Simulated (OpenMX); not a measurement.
# CdS (Greenockite) (P6_3mc) in OpenMX: band structure with PBE

Aim: the band structure of CdS (Greenockite) with PBE.

All numbers are computed with OpenMX 3.8.5; they aren't measurements. Logs are shortened: lines on timing, memory, paths and dates and some standing lists are left out, and cuts for length are marked.

**What was measured.**

From “Isotope dependence of band-gap energy”, 2008, arxiv:0807.2152, for a bulk crystal of CdS: band gap 2.5809 ± 0.0002 eV.

How close the calculation comes is told below.

### 1 The crystal as given

The structure is hexagonal, space group P6_3mc (No. 186). The conventional cell has a = 4.150 Å, b = 4.150 Å, c = 6.737 Å, α = 90.00°, β = 90.00°, γ = 120.00°. Cd (site symmetry 3m) is surrounded by 4 S at 2.53 to 2.54 Å. S (site symmetry 3m) is surrounded by 4 Cd at 2.53 to 2.54 Å.

### 2 Band structure, PBE

CdS.dat

```
System.CurrrentDirectory             ./
System.Name                          CdS
DATA.PATH                            ./DFT_DATA13
level.of.stdout                      1
level.of.fileout                     0
Species.Number                       2
<Definition.of.Atomic.Species
  Cd  Cd7.0-s3p2d2f1         Cd_PBE13
  S   S7.0-s3p2d2f1          S_PBE13
Definition.of.Atomic.Species>

Atoms.Number                         4
Atoms.SpeciesAndCoordinates.Unit     FRAC
<Atoms.SpeciesAndCoordinates
    1  Cd    0.6666666667    0.3333333333    0.5000000000   6.000  6.000
    2  Cd    0.3333333333    0.6666666667    0.0000000000   6.000  6.000
    3  S     0.6666666667    0.3333333333    0.8750000000   3.000  3.000
    4  S     0.3333333333    0.6666666667    0.3750000000   3.000  3.000
Atoms.SpeciesAndCoordinates>

Atoms.UnitVectors.Unit               Ang
<Atoms.UnitVectors
     4.1500000000    0.0000000000    0.0000000000
    -2.0750000000    3.5940054257    0.0000000000
     0.0000000000    0.0000000000    6.7370000000
Atoms.UnitVectors>

scf.XcType                           GGA-PBE
scf.SpinPolarization                 off
scf.ElectronicTemperature            580.226
scf.energycutoff                     500.0
scf.maxIter                          100
scf.EigenvalueSolver                 band
scf.Kgrid                            7 7 5
scf.Mixing.Type                      rmm-diisk
scf.Init.Mixing.Weight               0.05
scf.Min.Mixing.Weight                0.001
scf.Max.Mixing.Weight                0.3
scf.Mixing.History                   25
scf.Mixing.StartPulay                8
scf.criterion                        1.0e-8
scf.stress.tensor                    on
MD.Type                              nomd
Band.dispersion                      on
Band.Nkpath                          9
<Band.kpath
   17   0.000000  0.000000  0.000000    0.500000  0.000000  0.000000  G M
   10   0.500000  0.000000  0.000000    0.333333  0.333333  0.000000  M K
   20   0.333333  0.333333  0.000000    0.000000  0.000000  0.000000  K G
    9   0.000000  0.000000  0.000000    0.000000  0.000000  0.500000  G A
   17   0.000000  0.000000  0.500000    0.500000  0.000000  0.500000  A L
   10   0.500000  0.000000  0.500000    0.333333  0.333333  0.500000  L H
   20   0.333333  0.333333  0.500000    0.000000  0.000000  0.500000  H A
    9   0.500000  0.000000  0.500000    0.500000  0.000000  0.000000  L M
    9   0.333333  0.333333  0.000000    0.333333  0.333333  0.500000  K H
Band.kpath>
```

Potentials or basis: OpenMX 2013 PBE set, Cd7.0-s3p2d2f1, S7.0-s3p2d2f1, grid cutoff 500 Ry.

Launch:

```console
> openmx CdS.dat -nt 1 > CdS.std
```

CdS.out:

```text
Required cutoff energy (Ryd) for 3D-grids = 500.0000
      Used cutoff energy (Ryd) for 3D-grids = 492.9775, 492.9775, 493.2351
  Num. of grids of a-, b-, and c-axes = 48, 48, 90

  Num.Grid1.    48
  Num.Grid2.    48
  Num.Grid3.    90

  Cell_Volume =    678.093965930882 (Bohr^3)
  GridVol     =      0.003270129080 (Bohr^3)
  Cell vectors (bohr) of the grid cell (gtv)
    gtv_a =  0.163382559429,  0.000000000000,  0.000000000000
    gtv_b = -0.081691279715,  0.141493447001,  0.000000000000
    gtv_c =  0.000000000000,  0.000000000000,  0.141456488723
    |gtv_a| =  0.163382559429
    |gtv_b| =  0.163382559429
    |gtv_c| =  0.141456488723

***********************************************************

***********************************************************
                  SCF history at MD= 1
***********************************************************

   SCF=   1  NormRD=  1.000000000000  Uele= -14.775083432917
   SCF=   2  NormRD=  1.545241764540  Uele= -14.829661913901
   SCF=   3  NormRD=  1.505692536255  Uele= -14.840662072217
   SCF=   4  NormRD=  0.788054361299  Uele= -15.056525482829
   SCF=   5  NormRD=  0.479405394626  Uele= -15.147115408143
   SCF=   6  NormRD=  0.328630191594  Uele= -15.184566563462
   SCF=   7  NormRD=  0.235608103838  Uele= -15.201294289666
   SCF=   8  NormRD=  0.170743123678  Uele= -15.209606582650
   SCF=   9  NormRD=  0.012547996751  Uele= -15.220283170715
   SCF=  10  NormRD=  0.002865767593  Uele= -15.223339656745
   SCF=  11  NormRD=  0.001024577253  Uele= -15.221120838268
   SCF=  12  NormRD=  0.000069603734  Uele= -15.221345487407
   SCF=  13  NormRD=  0.000008709078  Uele= -15.221332933749
   SCF=  14  NormRD=  0.000003408257  Uele= -15.221330898574
   SCF=  15  NormRD=  0.000000711067  Uele= -15.221330906120

***********************************************************
        Total energy (Hartree) at MD = 1
***********************************************************

  Uele.        -15.221330906120

  Ukin.         86.260024696443
  UH0.       -1208.274591766502
  UH1.           0.030072504608
  Una.         -71.558002039941
  Unl.          -2.781509746913
  Uxc0.        -18.051962500398
  Uxc1.        -18.051962500398
  Ucore.      1104.671563685945
  Uhub.          0.000000000000
  Ucs.           0.000000000000
  Uzs.           0.000000000000
  Uzo.           0.000000000000
  Uef.           0.000000000000
  UvdW           0.000000000000
  Utot.       -127.756367667155

  Note:
[... 19 lines left out ...]
  (see also PRB 72, 045121(2005) for the energy contributions)

  Chemical potential (Hartree)      -0.176229134668

***********************************************************
           Eigenvalues (Hartree) of SCF KS-eq.
***********************************************************

   Chemical Potential (Hatree) =  -0.17622913466766
   Number of States            =  36.00000000000001
   Eigenvalues
              Up-spin           Down-spin

   kloop=0
   k1=  -0.42857 k2=  -0.42857 k3=  -0.40000

    1   -0.63523309632817  -0.63523309632817
    2   -0.63410836759907  -0.63410836759907
    3   -0.47704377040904  -0.47704377040904
    4   -0.47549420860994  -0.47549420860994
    5   -0.47543306420396  -0.47543306420396
    6   -0.47300526352650  -0.47300526352650
[... 16 lines left out ...]
   23    0.04898493158360   0.04898493158360
   24    0.07897881206019   0.07897881206019
   [... 80 higher levels ...]

   kloop=1
   k1=  -0.42857 k2=  -0.42857 k3=  -0.20000

    1   -0.63639499236724  -0.63639499236724
    2   -0.63342786000245  -0.63342786000245
    3   -0.47802401480732  -0.47802401480732
    4   -0.47690268733580  -0.47690268733580
    5   -0.47272837591199  -0.47272837591199
    6   -0.47122988186404  -0.47122988186404
[... 16 lines left out ...]
   23    0.04824226532743   0.04824226532743
   24    0.09613412560492   0.09613412560492
   [... 80 higher levels ...]

   [... 120 further k-points ...]

   kloop=122
   k1=   0.00000 k2=  -0.00000 k3=   0.00000

    1   -0.65206721457324  -0.65206721457324
    2   -0.63702430496646  -0.63702430496646
    3   -0.48213230602598  -0.48213230602598
    4   -0.48166717223919  -0.48166717223919
    5   -0.48130360744936  -0.48130360744936
    6   -0.47856588725766  -0.47856588725766
[... 16 lines left out ...]
   23    0.04849032638951   0.04849032638951
   24    0.07795113989492   0.07795113989492
   [... 80 higher levels ...]

***********************************************************
                   Mulliken populations
***********************************************************

  Total spin moment (muB)   0.000000000

                    Up spin      Down spin     Sum           Diff
      1   Cd      5.858059530  5.858059530  11.716119059   0.000000000
      2   Cd      5.858059530  5.858059530  11.716119059   0.000000000
      3    S      3.141940470  3.141940470   6.283880941   0.000000000
      4    S      3.141940470  3.141940470   6.283880941   0.000000000

 Sum of MulP: up   =    18.00000 down          =    18.00000
              total=    36.00000 ideal(neutral)=    36.00000

  Decomposed Mulliken populations

    1   Cd          Up spin      Down spin     Sum           Diff
            multiple
  s           0    0.430137510  0.430137510   0.860275019   0.000000000
   sum over m      0.430137510  0.430137510   0.860275019   0.000000000
  s           1    0.001314962  0.001314962   0.002629923   0.000000000
   sum over m      0.001314962  0.001314962   0.002629923   0.000000000
  s           2   -0.004652941 -0.004652941  -0.009305883   0.000000000
   sum over m     -0.004652941 -0.004652941  -0.009305883   0.000000000
   sum over m+mul  0.426799530  0.426799530   0.853599060   0.000000000
  px          0    0.119969463  0.119969463   0.239938926   0.000000000
  py          0    0.120050802  0.120050802   0.240101605   0.000000000
  pz          0    0.118243985  0.118243985   0.236487969   0.000000000
   sum over m      0.358264250  0.358264250   0.716528500   0.000000000
  px          1   -0.005644790 -0.005644790  -0.011289580   0.000000000
  py          1   -0.005642352 -0.005642352  -0.011284704   0.000000000
  pz          1   -0.008295251 -0.008295251  -0.016590501   0.000000000
   sum over m     -0.019582392 -0.019582392  -0.039164785   0.000000000
   sum over m+mul  0.338681858  0.338681858   0.677363716   0.000000000
  d3z^2-r^2   0    0.991424406  0.991424406   1.982848813   0.000000000
  dx^2-y^2    0    0.992402237  0.992402237   1.984804473   0.000000000
  dxy         0    0.992443095  0.992443095   1.984886190   0.000000000
  dxz         0    0.992937311  0.992937311   1.985874622   0.000000000
  dyz         0    0.992934814  0.992934814   1.985869628   0.000000000
   sum over m      4.962141863  4.962141863   9.924283727   0.000000000
  d3z^2-r^2   1    0.020099379  0.020099379   0.040198758   0.000000000
  dx^2-y^2    1    0.017950440  0.017950440   0.035900880   0.000000000
  dxy         1    0.018028502  0.018028502   0.036057003   0.000000000
  dxz         1    0.016221214  0.016221214   0.032442428   0.000000000
  dyz         1    0.016231430  0.016231430   0.032462860   0.000000000
   sum over m      0.088530965  0.088530965   0.177061930   0.000000000
   sum over m+mul  5.050672828  5.050672828  10.101345657   0.000000000
  f5z^2-3r^2  0    0.002631010  0.002631010   0.005262019   0.000000000
  f5xz^2-xr^2 0    0.006398426  0.006398426   0.012796853   0.000000000
  f5yz^2-yr^2 0    0.006401846  0.006401846   0.012803692   0.000000000
  fzx^2-zy^2  0    0.006749198  0.006749198   0.013498396   0.000000000
  fxyz        0    0.006751941  0.006751941   0.013503883   0.000000000
  fx^3-3*xy^2 0    0.007404297  0.007404297   0.014808594   0.000000000
  f3yx^2-y^3  0    0.005568595  0.005568595   0.011137190   0.000000000
   sum over m      0.041905313  0.041905313   0.083810627   0.000000000
   sum over m+mul  0.041905313  0.041905313   0.083810627   0.000000000

    2   Cd          Up spin      Down spin     Sum           Diff
            multiple
  s           0    0.430137510  0.430137510   0.860275019   0.000000000
   sum over m      0.430137510  0.430137510   0.860275019   0.000000000
  s           1    0.001314962  0.001314962   0.002629923   0.000000000
   sum over m      0.001314962  0.001314962   0.002629923   0.000000000
  s           2   -0.004652941 -0.004652941  -0.009305883   0.000000000
   sum over m     -0.004652941 -0.004652941  -0.009305883   0.000000000
   sum over m+mul  0.426799530  0.426799530   0.853599060   0.000000000
  px          0    0.119969463  0.119969463   0.239938926   0.000000000
  py          0    0.120050802  0.120050802   0.240101605   0.000000000
  pz          0    0.118243985  0.118243985   0.236487969   0.000000000
   sum over m      0.358264250  0.358264250   0.716528500   0.000000000
  px          1   -0.005644790 -0.005644790  -0.011289580   0.000000000
  py          1   -0.005642352 -0.005642352  -0.011284703   0.000000000
[... 67 lines left out ...]
    4    S          Up spin      Down spin     Sum           Diff
            multiple
  s           0    0.923822723  0.923822723   1.847645447   0.000000000
   sum over m      0.923822723  0.923822723   1.847645447   0.000000000
  s           1   -0.008089178 -0.008089178  -0.016178356   0.000000000
   sum over m     -0.008089178 -0.008089178  -0.016178356   0.000000000
  s           2    0.000041340  0.000041340   0.000082680   0.000000000
   sum over m      0.000041340  0.000041340   0.000082680   0.000000000
   sum over m+mul  0.915774886  0.915774886   1.831549771   0.000000000
  px          0    0.747799606  0.747799606   1.495599212   0.000000000
  py          0    0.747790186  0.747790186   1.495580372   0.000000000
  pz          0    0.747930195  0.747930195   1.495860391   0.000000000
   sum over m      2.243519987  2.243519987   4.487039975   0.000000000
  px          1   -0.009501476 -0.009501476  -0.019002951   0.000000000
  py          1   -0.009500993 -0.009500993  -0.019001986   0.000000000
  pz          1   -0.009005727 -0.009005727  -0.018011454   0.000000000
   sum over m     -0.028008195 -0.028008195  -0.056016390   0.000000000
   sum over m+mul  2.215511792  2.215511792   4.431023584   0.000000000
  d3z^2-r^2   0    0.010048530  0.010048530   0.020097060   0.000000000
  dx^2-y^2    0    0.008816404  0.008816404   0.017632808   0.000000000
  dxy         0    0.008818839  0.008818839   0.017637678   0.000000000
  dxz         0    0.008238012  0.008238012   0.016476023   0.000000000
  dyz         0    0.008242342  0.008242342   0.016484684   0.000000000
   sum over m      0.044164127  0.044164127   0.088328253   0.000000000
  d3z^2-r^2   1   -0.011394987 -0.011394987  -0.022789973   0.000000000
  dx^2-y^2    1   -0.007271768 -0.007271768  -0.014543537   0.000000000
  dxy         1   -0.007262535 -0.007262535  -0.014525070   0.000000000
  dxz         1   -0.004087710 -0.004087710  -0.008175420   0.000000000
  dyz         1   -0.004086867 -0.004086867  -0.008173734   0.000000000
   sum over m     -0.034103867 -0.034103867  -0.068207734   0.000000000
   sum over m+mul  0.010060260  0.010060260   0.020120520   0.000000000
  f5z^2-3r^2  0    0.002437639  0.002437639   0.004875278   0.000000000
  f5xz^2-xr^2 0   -0.001548521 -0.001548521  -0.003097041   0.000000000
  f5yz^2-yr^2 0   -0.001537729 -0.001537729  -0.003075459   0.000000000
  fzx^2-zy^2  0    0.000440232  0.000440232   0.000880463   0.000000000
  fxyz        0    0.000421998  0.000421998   0.000843996   0.000000000
  fx^3-3*xy^2 0   -0.002214395 -0.002214395  -0.004428790   0.000000000
  f3yx^2-y^3  0    0.002594310  0.002594310   0.005188619   0.000000000
   sum over m      0.000593533  0.000593533   0.001187066   0.000000000
   sum over m+mul  0.000593533  0.000593533   0.001187066   0.000000000

***********************************************************
       xyz-coordinates (Ang) and forces (Hartree/Bohr)
***********************************************************

<coordinates.forces
  4
    1    Cd     2.07500   1.19800   3.36850   0.000116761083 -0.000104279717 -0.001370044543
    2    Cd    -0.00000   2.39600   0.00000  -0.000116761281  0.000104279892 -0.001370044545
    3     S     2.07500   1.19800   5.89488   0.000154376670 -0.000125980430  0.001363873522
    4     S    -0.00000   2.39600   2.52637  -0.000154376473  0.000125980257  0.001363873523
coordinates.forces>

***********************************************************
       Fractional coordinates of the final structure
***********************************************************

     1     Cd     0.66666666670000   0.33333333330000   0.50000000000000
     2     Cd     0.33333333330000   0.66666666670000   0.00000000000000
     3      S     0.66666666670000   0.33333333330000   0.87500000000000
     4      S     0.33333333330000   0.66666666670000   0.37500000000000
```

Run time: 8.3 min. Hardware: 1 thread of Intel Xeon Platinum 8259CL at 2.50GHz (Skylake/Cascade Lake), shared host; peak memory 1.4 GiB.

What came out:

* Free energy: -3476.4279 eV
* Pressure: 2.3 GPa
* Largest force: 0.071 eV/Å
* Band gap on the k mesh: 1.27 eV, direct
* Band gap along the path: 1.27 eV, direct
* Mulliken charges: Cd +0.28; S -0.28 e

Forces in eV/Å, atoms in the order of the input:
```
Cd   0.006 -0.005 -0.070
Cd  -0.006  0.005 -0.070
S    0.008 -0.006  0.070
S   -0.008  0.006  0.070
```

Levels at the corners of the path, in eV from the valence-band top:
| point | band 16 | band 17 | band 18 | band 19 | band 20 | band 21 |
| --- | --- | --- | --- | --- | --- | --- |
| Γ | -0.04 | 0.00 | 0.00 | 1.27 | 2.84 | 6.45 |
| M | -1.87 | -1.30 | -0.74 | 3.74 | 3.93 | 5.18 |
| K | -1.85 | -1.85 | -1.61 | 4.70 | 5.11 | 5.11 |
| Γ | -0.04 | 0.00 | 0.00 | 1.27 | 2.84 | 6.45 |
| A | -0.40 | -0.40 | -0.40 | 2.91 | 2.91 | 6.28 |
| L | -1.34 | -1.32 | -1.32 | 3.52 | 3.52 | 5.43 |
| H | -2.41 | -1.12 | -1.12 | 4.42 | 4.42 | 6.18 |
| A|L | -0.40 | -0.40 | -0.40 | 2.91 | 2.91 | 6.28 |
| M|K | -1.87 | -1.30 | -0.74 | 3.74 | 3.93 | 5.18 |
| H | -2.41 | -1.12 | -1.12 | 4.42 | 4.42 | 6.18 |

Caveat: Mulliken charges move with the basis; the basis of atomic orbitals isn't converged, which shifts pressures, moduli and gaps.

### 3 Against experiment

Step 2. Measured gap of CdS: 2.5809 eV (quoted in “Isotope dependence of band-gap energy”, 2008, arxiv:0807.2152). This calculation gives 1.27 eV (-1.32 eV). So large a miss can be the level of theory's own, or it may mean another phase, state or a wrong row. Spin-orbit coupling on Cd is left out. The value is that of PBE in an atomic basis (OpenMX 2013 PBE set, Cd7.0-s3p2d2f1, S7.0-s3p2d2f1, grid cutoff 500 Ry), whose error adds to the functional's,, without temperature or zero-point motion. Semilocal functionals fall short of measured gaps as a rule.
